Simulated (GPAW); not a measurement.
# SmS (Fm-3m) in GPAW: convergence with density grid spacing (A)

Aim: find how far density grid spacing (A) must go before the results for SmS settle, at r2SCAN. This setting moves, with any that are tied to it; all else stays.

Program: GPAW 26.7.0. These are calculated values, not measurements. Logs are shortened: lines on timing, memory, paths and dates and some standing lists are left out, and cuts for length are marked. The log counts tension as positive stress, the text compression.

## 1. Starting point

The structure is cubic, space group Fm-3m (No. 225). The conventional cell has a = 5.880 Å, b = 5.880 Å, c = 5.880 Å, α = 90.00°, β = 90.00°, γ = 90.00°. Sm (site symmetry m-3m) is surrounded by 6 S at 2.94 Å. S (site symmetry m-3m) has 6 Sm at 2.94 Å as nearest neighbours.

## 2. With density grid spacing (A) 0.24

run.py reads:

```python
from ase.dft.bandgap import bandgap
from ase.io import read, write
from ase.units import GPa
from gpaw import GPAW, PW

atoms = read('SmS.xyz')
atoms.set_initial_magnetic_moments([5.0, 0.0])

calc = GPAW(mode=PW(800),
            h=0.24,
            xc='MGGA_X_R2SCAN+MGGA_C_R2SCAN',
            kpts={'size': (6, 6, 6), 'gamma': True},
            occupations={'name': 'fermi-dirac', 'width': 0.05},
            nbands=24,
            convergence={'density': 1e-05, 'energy': 1e-05},
            maxiter=100,
            txt='gpaw.txt')
atoms.calc = calc
energy = atoms.get_potential_energy()
forces = atoms.get_forces()
stress = atoms.get_stress()
calc.write('gs.gpw')
write('result.traj', atoms)
print(f'Energy: {energy:.6f} eV')
print('Forces (eV/A):')
print(forces.round(4))
print('Stress (GPa):', (stress / GPa).round(3))
print('Moments:', calc.get_magnetic_moments().round(3))
print('Fermi level:', round(calc.get_fermi_level(), 4), 'eV')
print(f'Gap: {bandgap(calc)[0]:.4f} eV, direct: {bandgap(calc, direct=True)[0]:.4f} eV')
```

SmS.xyz reads:

```xyz
2
Lattice="0.0000000000 2.9400000000 2.9400000000 2.9400000000 0.0000000000 2.9400000000 2.9400000000 2.9400000000 0.0000000000" Properties=species:S:1:pos:R:3 pbc="T T T"
Sm     2.9400000000      2.9400000000      2.9400000000
S      0.0000000000      0.0000000000      0.0000000000
```

Potentials or basis: GPAW PAW data sets (gpaw-data 1.2.1), pw.

Launch:

```sh
> OMP_NUM_THREADS=1 python run.py
```

Run time: 3.8 s. Hardware: 1 thread of Arm Neoverse V1, shared host; peak memory 0.95 GiB.

The program refused the input.

## 3. With density grid spacing (A) 0.2

run.py: that of step 2 with these lines changed.

```diff
@@ -9,3 +9,3 @@
 calc = GPAW(mode=PW(800),
-            h=0.24,
+            h=0.2,
             xc='MGGA_X_R2SCAN+MGGA_C_R2SCAN',
```

SmS.xyz is that of step 2.

Potentials or basis: GPAW PAW data sets (gpaw-data 1.2.1), pw.

Launch:

```sh
> OMP_NUM_THREADS=1 python run.py
```

gpaw.txt:

```text
__  _  _
 | _ |_)|_||  |
 |__||  | ||/\| - 26.7.0

Input parameters:
  mode=PW(ecut=800.0),
  convergence={'density': 1e-05, 'energy': 1e-05},
  h=0.2,
  kpts=MonkhorstPack(size=(6, 6, 6), gamma=True),
  maxiter=100,
  nbands=24,
  occupations=Occupations(name='fermi-dirac', width=0.05),
  xc=XC(name='MGGA_X_R2SCAN+MGGA_C_R2SCAN')

Diagonalizing LCAO Hamiltonian
Converting LCAO to pw mode

                Sm

       S

Atoms  # Å, Bohr magnetons
|   | symbol |        x |        y |        z |    initial magnetic moments |
|---|--------|----------|----------|----------|-----------------------------|
| 0 |     Sm | 2.940000 | 2.940000 | 2.940000 | ( 0.0000,  0.0000,  5.0000) |
| 1 |      S | 0.000000 | 0.000000 | 0.000000 | ( 0.0000,  0.0000,  0.0000) |

Unit cell  # Å
| periodic |        x |        y |        z |  lengths |    angles |
|----------|----------|----------|----------|----------|-----------|
|      yes | 0.000000 | 2.940000 | 2.940000 | 4.157788 | 60.000000 |
|      yes | 2.940000 | 0.000000 | 2.940000 | 4.157788 | 60.000000 |
|      yes | 2.940000 | 2.940000 | 0.000000 | 4.157788 | 60.000000 |

Number of symmetries: 48
Symmetry operations  # r_c * U_cc + t_c -> r_c
|    | kind |            matrix            |
|----|------|------------------------------|
|  0 |  σ   |  1, 0, 0,  1, 0,-1,  1,-1, 0 |
|  1 |  C2  |  1, 0, 0,  1,-1, 0,  1, 0,-1 |
|  2 |  E   |  1, 0, 0,  0, 1, 0,  0, 0, 1 |
|  3 |  σ   |  1, 0, 0,  0, 0, 1,  0, 1, 0 |
|  4 |  C4  |  1, 0,-1,  1, 0, 0,  1,-1, 0 |
|  5 |  S6  |  1, 0,-1,  1,-1, 0,  1, 0, 0 |
|  6 |  σ   |  1, 0,-1,  0, 1,-1,  0, 0,-1 |
|  7 |  C3  |  1, 0,-1,  0, 0,-1,  0, 1,-1 |
|  8 |  S6  |  1,-1, 0,  1, 0, 0,  1, 0,-1 |
|  9 |  C4  |  1,-1, 0,  1, 0,-1,  1, 0, 0 |
| 10 |  C3  |  1,-1, 0,  0,-1, 1,  0,-1, 0 |
| 11 |  σ   |  1,-1, 0,  0,-1, 0,  0,-1, 1 |
| 12 |  σ   |  0, 1, 0,  1, 0, 0,  0, 0, 1 |
| 13 |  C4  |  0, 1, 0,  0, 1,-1, -1, 1, 0 |
| 14 |  C3  |  0, 1, 0,  0, 0, 1,  1, 0, 0 |
| 15 |  S6  |  0, 1, 0, -1, 1, 0,  0, 1,-1 |
| 16 |  C2  |  0, 1,-1,  1, 0,-1,  0, 0,-1 |
| 17 |  σ   |  0, 1,-1,  0, 1, 0, -1, 1, 0 |
| 18 |  S4  |  0, 1,-1,  0, 0,-1,  1, 0,-1 |
| 19 |  C4  |  0, 1,-1, -1, 1, 0,  0, 1, 0 |
| 20 |  C3  |  0, 0, 1,  1, 0, 0,  0, 1, 0 |
| 21 |  σ   |  0, 0, 1,  0, 1, 0,  1, 0, 0 |
| 22 |  S6  |  0, 0, 1,  0,-1, 1, -1, 0, 1 |
| 23 |  C4  |  0, 0, 1, -1, 0, 1,  0,-1, 1 |
| 24 |  S4  |  0, 0,-1,  1, 0,-1,  0, 1,-1 |
| 25 |  C3  |  0, 0,-1,  0, 1,-1,  1, 0,-1 |
| 26 |  C2  |  0, 0,-1,  0,-1, 0, -1, 0, 0 |
| 27 |  S6  |  0, 0,-1, -1, 0, 0,  0,-1, 0 |
| 28 |  S4  |  0,-1, 1,  1,-1, 0,  0,-1, 0 |
| 29 |  C4  |  0,-1, 1,  0, 0, 1, -1, 0, 1 |
| 30 |  C2  |  0,-1, 1,  0,-1, 0,  1,-1, 0 |
| 31 |  σ   |  0,-1, 1, -1, 0, 1,  0, 0, 1 |
| 32 |  C3  |  0,-1, 0,  1,-1, 0,  0,-1, 1 |
| 33 |  S6  |  0,-1, 0,  0, 0,-1, -1, 0, 0 |
| 34 |  S4  |  0,-1, 0,  0,-1, 1,  1,-1, 0 |
| 35 |  C2  |  0,-1, 0, -1, 0, 0,  0, 0,-1 |
| 36 |  C2  | -1, 1, 0,  0, 1, 0,  0, 1,-1 |
| 37 |  S6  | -1, 1, 0,  0, 1,-1,  0, 1, 0 |
| 38 |  S4  | -1, 1, 0, -1, 0, 1, -1, 0, 0 |
| 39 |  C3  | -1, 1, 0, -1, 0, 0, -1, 0, 1 |
| 40 |  S6  | -1, 0, 1,  0, 0, 1,  0,-1, 1 |
| 41 |  C2  | -1, 0, 1,  0,-1, 1,  0, 0, 1 |
| 42 |  C3  | -1, 0, 1, -1, 1, 0, -1, 0, 0 |
| 43 |  S4  | -1, 0, 1, -1, 0, 0, -1, 1, 0 |
| 44 |  C2  | -1, 0, 0,  0, 0,-1,  0,-1, 0 |
| 45 |  i   | -1, 0, 0,  0,-1, 0,  0, 0,-1 |
| 46 |  σ   | -1, 0, 0, -1, 1, 0, -1, 0, 1 |
| 47 |  C2  | -1, 0, 0, -1, 0, 1, -1, 1, 0 |

BZ-sampling:
  Number of BZ points: 216
  Number of IBZ points: 16

  Monkhorst-Pack size: [6, 6, 6]
  Monkhorst-Pack shift: [0.08333333333333333, 0.08333333333333333, 0.08333333333333333]

K-points  # in reciprocal-cell coordinates
|     |                                coordinates |     weight |
|-----|--------------------------------------------|------------|
|   0 | (  0.00000000,   0.00000000,   0.00000000) | 0.00462963 |
|   1 | (  0.16666667,   0.16666667,   0.00000000) | 0.02777778 |
|   2 | (  0.16666667,   0.16666667,   0.16666667) | 0.03703704 |
|   3 | (  0.33333333,   0.16666667,   0.16666667) | 0.05555556 |
|   4 | (  0.33333333,   0.33333333,  -0.33333333) | 0.05555556 |
|   5 | (  0.33333333,   0.33333333,   0.00000000) | 0.02777778 |
|   6 | (  0.33333333,   0.33333333,   0.16666667) | 0.11111111 |
|   7 | (  0.33333333,   0.33333333,   0.33333333) | 0.03703704 |
|   8 | (  0.50000000,   0.33333333,  -0.33333333) | 0.11111111 |
|   9 | (  0.50000000,   0.33333333,  -0.16666667) | 0.05555556 |
| ... |                                            |            |
|  15 | (  0.50000000,   0.50000000,   0.50000000) | 0.01851852 |

Plane wave coefficients: 2637
Cutoff: 800.0 eV

Spin-components: 2 (collinear spins)
Bands:           24
Projectors:      13
Spin-degeneracy: 1
Datatype:        complex128

Parallelization:
  kpt:    1
  domain: 1
  band:   1

Density:
  Valence electrons: 22.0
  Components: 2
  Grid points: [21 21 21]
  Charge: 0.0  # |e|

Potential:
  Grid points: [21 21 21]

species:
  Sm:
    name:    Samarium
    Z:       62.0
    valence: 16
    core:    46
    charge:  0.0  # [|e|]
    compensation charges:
      type: gauss
      rc: 0.35  # [Å]
      lmax: 2
    cutoffs:
      filter: 1.17  # [Å]
      core: 1.94  # [Å]
    projectors
    | kind |    occ | energy [eV] | rcut [Å] |
    |------|--------|-------------|----------|
    |   5s |  2.000 |     -43.270 |    1.164 |
    |   6s |  2.000 |      -3.583 |    1.164 |
    |   5p |  6.000 |     -23.232 |    1.164 |
    |   6p |  0.000 |      -1.208 |    1.164 |
    |   5d |  0.000 |      -1.682 |    1.164 |
    |   4f |  6.000 |      -2.465 |    1.164 |
    |    d |        |      25.529 |    1.164 |
    |    f |        |      24.746 |    1.164 |

    Using partial waves for Sm as LCAO basis

  S:
    name:    Sulfur
    Z:       16.0
    valence: 6
    core:    10
    charge:  0.0  # [|e|]
    compensation charges:
      type: gauss
      rc: 0.24  # [Å]
      lmax: 2
    cutoffs:
      filter: 1.77  # [Å]
      core: 1.66  # [Å]
    projectors
    | kind |    occ | energy [eV] | rcut [Å] |
    |------|--------|-------------|----------|
    |   3s |  2.000 |     -17.254 |    0.974 |
    |   3p |  4.000 |      -7.008 |    0.979 |
    |    s |        |       9.957 |    0.974 |
    |    p |        |      20.203 |    0.979 |
    |    d |        |       0.000 |    0.900 |

    Using partial waves for S as LCAO basis

Reference energy: -294595.389615  # eV

eigensolver:
  PPCG
  Converge bands: occupied
  niter=2

density mixing:
  MSR1-Mixer
  Pratt-step length: 0.05
  Maximum mixing coefficient: 0.75
  Old densities: 10
  SVD Regularization: 0.005
  Good broyden scale: 1.0
  Trust region scale: 1.0
  Backstep threshold: 4.0
  History deletion threshold: 6.0
  Fourier metric: weight=20.0, sigma=0.015

occupation numbers:
  Fermi-Dirac:
    width: 0.0500  # eV

poisson solver:
  ecut: 6400.0  # eV

xc functional:
  name: MGGA_X_R2SCAN+MGGA_C_R2SCAN with 2 nearest neighbor stencil

convergence criteria:
- Maximum integral of absolute [dens]ity change: 1e-05 electrons / valence electron
- Maximum [total energy] change in last 3 cyles: 1e-05 eV / valence electron
- Maximum integral of absolute [eigenst]ate change: 4e-08 eV^2 / valence electron
maximum number of iterations: 100

SCF iterations
|iter     | |      energy | eigst |  dens |  magmom |
|---------|-|-------------|-------|-------|---------|
|iter:   1| |  -43.868719 | +0.44 |       |  +5.0078|
|iter:   2| |  -33.948716 | -0.64 | -0.51 |  +4.9334|
|iter:   3| |  -34.047924 | -1.73 | -1.00 |  +4.9760|
|iter:   4| |  -34.069601 | -2.00 | -1.04 |  +5.1526|
|iter:   5| |  -34.156467 | -2.63 | -1.11 |  +5.3957|
|iter:   6| |  -34.255337 | -2.81 | -1.23 |  +5.6728|
|iter:   7| |  -34.253419 | -2.45 | -1.43 |  +5.9359|
|iter:   8| |  -34.252051 | -3.81 | -1.91 |  +5.9688|
|iter:   9| |  -34.251266 | -3.78 | -2.07 |  +5.9875|
|iter:  10| |  -34.251971 | -4.45 | -2.53 |  +5.9843|
|iter:  11| |  -34.252870 | -4.75 | -2.91 |  +5.9727|
|iter:  12| |  -34.253053 | -5.63 | -3.46 |  +5.9701|
|iter:  13| |  -34.253221 | -5.86 | -3.71 |  +5.9699|
|iter:  14| |  -34.253307 | -6.37 | -4.05 |  +5.9703|
|iter:  15| |  -34.253311c| -7.93c| -4.40 |  +5.9705|
|iter:  16| |  -34.253305c| -7.91c| -5.22c|  +5.9705|

Converged in 16 steps
Energy contributions relative to reference atoms: (reference = -294595.389615)

Energy contributions:
  Kinetic:           4.445562
  Coulomb:          -3.547957
  Zero:             -0.377592
  External:          0.000000
  Xc:              -34.724383
  Entropy:          -0.097870
  Spinorbit:         0.000000
  ----------------------------
  Free energy:     -34.302240
  Extrapolated:    -34.253305

dipole moment: (-18.793130, -18.793130, -18.793130)  # |e|*Ang

Total magnetic moment: (0.000000, 0.000000, 5.970517)

Local magnetic moments
|        x |        y |         z |
|----------|----------|-----------|
| 0.000000 | 0.000000 |  5.585446 |  # Sm   0
| 0.000000 | 0.000000 | -0.074228 |  # S    1

Fermi level: 8.680
Eigenvalues  # (at kpt = [0.000, 0.000, 0.000])
| band index |      eig [eV] | occ [0-1] |      eig [eV] | occ [0-1] |
|------------|---------------|-----------|---------------|-----------|
|          0 |       -32.701 |     1.000 |       -29.528 |     1.000 |
|        ... |               |           |               |           |
|          2 |       -11.682 |     1.000 |        -9.388 |     1.000 |
|          3 |       -11.682 |     1.000 |        -9.388 |     1.000 |
|          4 |        -5.642 |     1.000 |        -5.637 |     1.000 |
|          5 |         5.581 |     1.000 |         5.738 |     1.000 |
|          6 |         5.582 |     1.000 |         5.738 |     1.000 |
|          7 |         5.582 |     1.000 |         5.738 |     1.000 |
[... 8 lines left out ...]
|         16 |         9.768 |     0.000 |        14.020 |     0.000 |
|         17 |         9.768 |     0.000 |        14.020 |     0.000 |
|        ... |               |           |               |           |
|         23 |        21.880 |     0.000 |        22.723 |     0.000 |

No gap
No difference between direct/indirect transitions

Forces  # eV/Ang
|       x |        y |        z |
|---------|----------|----------|
| 0.00000 | -0.00000 | -0.00000 |  # Sm   0
| 0.00000 |  0.00000 | -0.00000 |  # S    1

Stress tensor  # eV/Ang^3
|        x |         y |         z |
|----------|-----------|-----------|
| 0.006214 |  0.000000 |  0.000000 |
| 0.000000 |  0.006214 | -0.000000 |
| 0.000000 | -0.000000 |  0.006214 |

# Writing to gs.gpw (mode='')
```

Run time: 2.3 min. Hardware: 1 thread of Arm Neoverse V1, shared host; peak memory 0.99 GiB.

Results:

| Item | Value |
| --- | --- |
| Free energy | -34.3022 eV |
| Pressure | -1.0 GPa |
| Band gap on the k mesh | none (metal or under the smearing width) |
| Net moment | 5.97 μB per cell |
| Site moments | Sm +5.59; S -0.07 μB |

## 4. With density grid spacing (A) 0.17

run.py: that of step 3 with these lines changed.

```diff
@@ -9,3 +9,3 @@
 calc = GPAW(mode=PW(800),
-            h=0.2,
+            h=0.17,
             xc='MGGA_X_R2SCAN+MGGA_C_R2SCAN',
```

SmS.xyz is that of step 3.

Launch:

```sh
> OMP_NUM_THREADS=1 python run.py
```

It took 2.4 min on 1 thread of Arm Neoverse V1, shared host; peak memory 1 GiB.

What came out:

* Free energy: -34.3023 eV
* Pressure: -1.0 GPa
* Band gap on the k mesh: none (metal or under the smearing width)
* Net moment: 5.97 μB per cell
* Site moments: Sm +5.59; S -0.07 μB

## 5. With density grid spacing (A) 0.15

run.py: that of step 4 with these lines changed.

```diff
@@ -9,3 +9,3 @@
 calc = GPAW(mode=PW(800),
-            h=0.17,
+            h=0.15,
             xc='MGGA_X_R2SCAN+MGGA_C_R2SCAN',
```

SmS.xyz is that of step 4.

Launch:

```sh
> OMP_NUM_THREADS=1 python run.py
```

It took 4 min on 1 thread of Arm Neoverse V1, shared host; peak memory 1 GiB.

The run converged. Its results:

```yaml
Free_energy: -34.3023 eV
Pressure: -1.0 GPa
Band_gap_on_the_k_mesh: none (metal or under the smearing width)
Net_moment: 5.97 μB per cell
Site_moments: Sm +5.59; S -0.07 μB
```

## 6. With density grid spacing (A) 0.13

run.py: that of step 5 with these lines changed.

```diff
@@ -9,3 +9,3 @@
 calc = GPAW(mode=PW(800),
-            h=0.15,
+            h=0.13,
             xc='MGGA_X_R2SCAN+MGGA_C_R2SCAN',
```

SmS.xyz is that of step 5.

Potentials or basis: GPAW PAW data sets (gpaw-data 1.2.1), pw.

Launch:

```sh
> OMP_NUM_THREADS=1 python run.py
```

Run time: 3.9 min. Hardware: 1 thread of Arm Neoverse V1, shared host; peak memory 1.1 GiB.

It converged, with:

```yaml
Free_energy: -34.3023 eV
Pressure: -1.0 GPa
Band_gap_on_the_k_mesh: none (metal or under the smearing width)
Net_moment: 5.97 μB per cell
Site_moments: Sm +5.59; S -0.07 μB
```

## 7. With density grid spacing (A) 0.11

run.py: that of step 6 with these lines changed.

```diff
@@ -9,3 +9,3 @@
 calc = GPAW(mode=PW(800),
-            h=0.13,
+            h=0.11,
             xc='MGGA_X_R2SCAN+MGGA_C_R2SCAN',
```

SmS.xyz is that of step 6.

Launch:

```sh
> OMP_NUM_THREADS=1 python run.py
```

Wall time 9.7 min (1 thread of Arm Neoverse V1, shared host); peak memory 1.2 GiB.

It converged, with:

```yaml
Free_energy: -34.3024 eV
Pressure: -1.0 GPa
Band_gap_on_the_k_mesh: none (metal or under the smearing width)
Net_moment: 5.97 μB per cell
Site_moments: Sm +5.59; S -0.07 μB
```

## 8. With density grid spacing (A) 0.09

run.py: that of step 7 with these lines changed.

```diff
@@ -9,3 +9,3 @@
 calc = GPAW(mode=PW(800),
-            h=0.11,
+            h=0.09,
             xc='MGGA_X_R2SCAN+MGGA_C_R2SCAN',
```

SmS.xyz is that of step 7.

Launch:

```sh
> OMP_NUM_THREADS=1 python run.py
```

Run time: 14 min. Hardware: 1 thread of Arm Neoverse V1, shared host.

The calculation hadn't finished when its time ran out.

## 9. Summary

```tsv
density grid spacing (A)	energy less the tightest run, at zero smearing (meV/atom)	SCF cycles	CPU time (s)	peak memory (GiB)
0.24	refused	-	-	-
0.2	0.06	16	140	0.99
0.17	0.05	16	150	1
0.15	0.07	16	240	1
0.13	0.03	16	230	1.1
0.11	0.00	16	580	1.2
0.09	timed out after 840 s	-	-	-
```

Against the tightest run, the energy stays within 1 meV/atom from 0.2 on. The tightest run that finished is the yardstick and may itself not be fully converged.

Caveats: one-centre terms of the f shell are cut off; the magnetic or orbital state may not be the lowest; the PAW data sets were made with another functional, which shifts forces and pressure a little; spin-orbit coupling is left out, which moves the levels of the heavy elements; without U or exact exchange the f levels are misplaced, which can close gaps and shift moments and volumes.
